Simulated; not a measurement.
A plane-wave DFT run (scalar-relativistic PAW potentials unless the input names others): input and command.

```yaml
crystal:
  lattice:
    - [3.982, 0.0, 0.0]
    - [0.0, 3.982, 0.0]
    - [0.0, 0.0, 3.982]
  atoms:
    - { symbol: Sc, position: [0.0, 0.0, 0.0] }
    - { symbol: Pd, position: [0.0, 0.5, 0.5] }
    - { symbol: Pd, position: [0.5, 0.0, 0.5] }
    - { symbol: Pd, position: [0.5, 0.5, 0.0] }
basis:
  ecutwfc: 420
kpoints:
  mp_grid: { grid: [10, 10, 10] }
hamiltonian:
  xc: pbe
scf:
  occupations: { method: gaussian, width: 0.1 }
  lower_state_search: full
  initial_density: { chi_scale: 0.0 }
output:
  forces: true
  eigenvalues: true
  stress: true
relax:
  adjacent_minimum: "off"
  f_tol: 0.005
  max_steps: 80
  cell: { stress_tol: 0.05 }
```

```bash
dft run input.yaml --threads 1 --pin off --max-ram 2560MiB --backend cpu --events-out ev --progress --plain --runs-dir out
```

Abridged log:
```
Basis set: ecut = 420 eV, 1237 PW (Γ), exchange–correlation on 54×54×54 points (8 copies of the dense FFT grid, shifted against one another)
Bands: 39, of which v1, the nominal top of the filled ones, is band 33 counted from 1 (32 counted from 0)
Symmetry: 48 space group operations
k-points: 56 of 1000
SCF iter   1: F=—  HF=-23065.347378 eV  |F-HF|=—  |Δ(HF+E_count)|=         —  Δρ=2.60e-1  dr2=6.76e1  ethr=3.10e-3  ⟨swp⟩=4.4  Hψ=6616  notcnv=0
SCF iter   2: F=—  HF=-23059.409182 eV  |F-HF|=—  |Δ(HF+E_count)|=    5.94e0  Δρ=1.18e-1  dr2=1.63e1  ethr=3.10e-3  ⟨swp⟩=2.0  Hψ=4548  notcnv=0  defer=44
SCF iter   3: F=—  HF=-23057.926756 eV  |F-HF|=—  |Δ(HF+E_count)|=    1.48e0  Δρ=3.04e-2  dr2=1.18e0  ethr=3.10e-3  ⟨swp⟩=2.0  Hψ=3673  notcnv=0  defer=61
SCF iter   4: F=—  HF=-23057.761784 eV  |F-HF|=—  |Δ(HF+E_count)|=   1.65e-1  Δρ=9.32e-3  dr2=1.11e-1  ethr=1.81e-3  ⟨swp⟩=2.0  Hψ=2736  notcnv=0  defer=71
SCF iter   5: F=—  HF=-23057.747405 eV  |F-HF|=—  |Δ(HF+E_count)|=   1.44e-2  Δρ=2.60e-3  dr2=7.10e-3  ethr=1.71e-4  ⟨swp⟩=2.0  Hψ=2634  notcnv=0  defer=71
SCF iter   6: F=—  HF=-23057.745715 eV  |F-HF|=—  |Δ(HF+E_count)|=   1.69e-3  Δρ=5.27e-4  dr2=1.41e-4  ethr=1.09e-5  ⟨swp⟩=2.0  Hψ=3176  notcnv=0  defer=71
SCF iter   7: F=—  HF=-23057.745727 eV  |F-HF|=—  |Δ(HF+E_count)|=   1.16e-5  Δρ=1.35e-4  dr2=1.68e-5  ethr=2.17e-7  ⟨swp⟩=2.3  Hψ=3060  notcnv=0  defer=71
SCF iter   8: F=—  HF=-23057.745722 eV  |F-HF|=—  |Δ(HF+E_count)|=   4.49e-6  Δρ=2.29e-5  dr2=3.53e-7  ethr=2.58e-8  ⟨swp⟩=1.4  Hψ=2324  notcnv=0  defer=71
   ...
SCF iter   2: F=—  HF=-23057.756573 eV  |F-HF|=—  |Δ(HF+E_count)|=   1.43e-4  Δρ=1.37e-4  dr2=2.85e-7  ethr=1.70e-9  ⟨swp⟩=1.0  Hψ=2184  notcnv=0
SCF iter   3: F=—  HF=-23057.756613 eV  |F-HF|=—  |Δ(HF+E_count)|=   3.91e-5  Δρ=4.36e-6  dr2=1.67e-9  ethr=4.38e-10  ⟨swp⟩=1.7  Hψ=2718  notcnv=0
SCF iter   4: F=—  HF=-23057.756613 eV  |F-HF|=—  |Δ(HF+E_count)|=   3.07e-8  Δρ=6.39e-7  dr2=8.36e-11  ethr=2.58e-12  ⟨swp⟩=2.5  Hψ=4007  notcnv=0
SCF iter   5: F=-23057.756613 eV  HF=-23057.756613 eV  |F-HF|=0.00e0  |Δ(HF+E_count)|=  9.09e-11  Δρ=9.01e-8  dr2=3.94e-12  ethr=1.00e-12  ⟨swp⟩=1.0  Hψ=2184  notcnv=0
SCF iter   6: F=-23057.756613 eV  HF=-23057.756613 eV  |F-HF|=7.28e-12  |Δ(HF+E_count)|=  7.28e-12  Δρ=2.83e-8  dr2=3.67e-13  ethr=1.00e-12  ⟨swp⟩=1.0  Hψ=2184  notcnv=0
SCF iter   7: F=-23057.756613 eV  HF=-23057.756613 eV  |F-HF|=0.00e0  |Δ(HF+E_count)|=    0.00e0  Δρ=5.37e-9  dr2=2.21e-14  ethr=1.00e-12  ⟨swp⟩=1.0  Hψ=2184  notcnv=0
SCF iter   8: F=-23057.756613 eV  HF=-23057.756613 eV  |F-HF|=0.00e0  |Δ(HF+E_count)|=    0.00e0  Δρ=1.53e-9  dr2=1.91e-15  ethr=1.00e-12  ⟨swp⟩=1.0  Hψ=2184  notcnv=0
SCF iter   9: F=-23057.756613 eV  HF=-23057.756613 eV  |F-HF|=7.28e-12  |Δ(HF+E_count)|=    0.00e0  Δρ=3.15e-10  dr2=7.64e-17  ethr=1.00e-12  ⟨swp⟩=1.0  Hψ=4592  notcnv=0
SCF 5 converged in 9 iterations: F = -23057.756613 eV  dr2 = 7.64e-17
SCF converged after 9 iterations
Free energy (F): -23057.756613 eV
Harris-Foulkes:  -23057.756613 eV  (|F-HF|=7.28e-12)
Internal energy: -23057.746146 eV  (E = F + TS)
E sigma→0 (E₀):  -23057.751379 eV
Entropy (-TS):   -0.010467 eV (-2.617 meV/atom)
Fermi energy:    17.243152 eV
--- Forces (eV/Å), atoms counted from 1 ---
  atom   1  Sc     0.00000000     0.00000000     0.00000000
  atom   2  Pd     0.00000000     0.00000000     0.00000000
  atom   3  Pd     0.00000000     0.00000000     0.00000000
  atom   4  Pd     0.00000000     0.00000000     0.00000000
--- Stress (GPa, compression-positive) ---
       -0.009239       0.000000       0.000000
        0.000000      -0.009239       0.000000
        0.000000       0.000000      -0.009239
  P = ⅓ Tr σ = -0.0092 GPa (-0.092 kbar)
--- Relaxed structure (4 steps of the walk, 4 accepted, 1 SCFs on fresh bases) ---
  F+E_penalty+E_count = -23057.75661258 eV   max|allowed force component| = 6.916e-29 eV/Å   (the final SCF, on the basis selected at the relaxed cell)
  cell:  # Å, volume = 64.3676 Å³
    - [4.00764287, 0.0, 0.0]
    - [0.0, 4.00764287, 0.0]
    - [0.0, 0.0, 4.00764287]
  atoms:
    - { symbol: Sc, position: [0.0, 0.0, 0.0] }
    - { symbol: Pd, position: [0.0, 0.49999999, 0.49999999] }
    - { symbol: Pd, position: [0.49999999, 0.0, 0.49999999] }
    - { symbol: Pd, position: [0.49999999, 0.49999999, 0.0] }
```

Apart from outputs and empty bands, the input differs from a reference run on usual settings in scf.lower_state_search: not typed → "full"; scf.initial_density.chi_scale: not typed → 0.0. The reference, at the same start, ended its own course with a relaxed volume of 16.09 Å³/atom, pressure -0.01 GPa, largest force 0.000 eV/Å, no gap on the mesh. This run converged in 37 SCF iterations over all its steps (reference: 33) with an energy at zero smearing within 0.01 meV/atom of the reference's, a relaxed volume of 16.09 Å³/atom, pressure -0.01 GPa, largest force 0.000 eV/Å, no gap on the mesh.

It took 40 s on 1 thread of Arm Neoverse V1, with other jobs on the host, peak memory 0.38 GiB.